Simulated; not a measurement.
## KCl: the effect of functional

KCl:

```
K Cl
1.0
     3.76082    0.00000    0.00000
     0.00000    3.76082    0.00000
     0.00000    0.00000    3.76082
K Cl
1 1
Direct
  0.00000 0.00000 0.00000
  0.50000 0.50000 0.50000
```

Measurements of this composition are mostly on another form, of space group No. 225.

The cell isn't the ideal one: volume scaled by 0.94.

Alike in all runs:

* Program: an electronic-structure code
* Task: single point
* Potentials or basis: all-electron LAPW, scalar-relativistic
* Cutoff: 130 eV (chosen from the basis error)
* Basis error allowed: 0.001 eV/atom
* k mesh: 7 × 7 × 7
* Occupations: fermi-dirac, width 0.05 eV
* Spin: no spin polarisation

```tsv
functional	gap on the mesh (eV)	pressure (GPa)
LDA	?	?
PBEsol	4.90	-0.4
r2SCAN	5.87	0.2
```

Task: What does the run with functional LDA give?

Result: gap on the mesh 4.65 eV; pressure -2.3 GPa.

Caveats: an odd mesh through Γ misses points on the zone boundary, where band edges often lie.

Wall-clock times with 2 atoms in the input: PBEsol single point, 3.3 s; LDA single point, 4.6 s; r2SCAN single point, 5.5 s. They ran on one thread of Arm Neoverse V1. Each time covers all that its run computed. The hosts were shared with other jobs. The program was a development build.
